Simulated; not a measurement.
Crystal: CaNi2.

```xyz
6
Lattice="0.0000 3.5627 3.5627 3.5627 0.0000 3.5627 3.5627 3.5627 0.0000" Properties=species:S:1:pos:R:3 pbc="T T T"
Ni    2.6720    2.6720    0.8907
Ni    2.6720    0.8907    2.6720
Ni    0.8907    2.6720    2.6720
Ni    0.8907    0.8907    0.8907
Ca    5.3440    5.3440    5.3440
Ca    3.5627    3.5627    3.5627
```

The cell is a database's computed one.

- Program: an electronic-structure code
- Task: relaxation of cell and atoms
- Functional: PBEsol
- Dispersion: D4
- Potentials or basis: built-in PAW
- Cutoff: 420 eV (not typed: the program's choice for these potentials)
- k mesh: 7 × 7 × 7
- Occupations: fermi-dirac, width 0.05 eV
- Spin: collinear spin, ferromagnetic start
- Starting moments: [1.0, 1.0, 1.0, 1.0, 0.0, 0.0] μB

At the start: volume 15.07 Å³/atom.

Task: Where does the relaxation end?

Result: It ends after 5 steps and the volume is 14.45 Å³/atom (-4.1 %); space group Fd-3m (No. 227, to 0.05 Å); moment 0.00 μB per cell.

The path:
```csv
step,energy change (eV),largest force (eV/Å),volume (Å³)
1,0.0000,0.0000,90.44
2,-0.0503,0.0000,87.22
3,-0.0514,0.0000,86.67
4,-0.0514,0.0000,86.71
5,-0.0509,0.0000,86.71
```

Final structure:
```yaml
crystal:
  lattice:
    - [0.00000, 3.51298, 3.51298]
    - [3.51298, 0.00000, 3.51298]
    - [3.51298, 3.51298, 0.00000]
  atoms:
    - { symbol: Ni, position: [0.12500, 0.12500, 0.62500] }
    - { symbol: Ni, position: [0.12500, 0.62500, 0.12500] }
    - { symbol: Ni, position: [0.62500, 0.12500, 0.12500] }
    - { symbol: Ni, position: [0.12500, 0.12500, 0.12500] }
    - { symbol: Ca, position: [0.75000, 0.75000, 0.75000] }
    - { symbol: Ca, position: [0.50000, 0.50000, 0.50000] }
```

Caveat: the plane-wave basis is chosen anew once the cell has moved, so the energies of steps on either side of that aren't comparable; the PAW data sets come from PBE, with cores solved anew for the run's functional, which leaves a small shift of forces and pressure; the starting moments weren't kept.

The PBEsol+D4 cell relaxation behind this (6 atoms in its input) took 87 s of wall time on 2 threads of Intel Xeon at 2.5 GHz (Skylake/Cascade Lake), with a peak memory of 0.54 GiB. The command was `dft run input.yaml --threads 2 --pin off --max-ram 5632MiB --backend cpu --events-out ev --progress --plain --runs-dir out`. The host was shared with other jobs. The program was a development build.
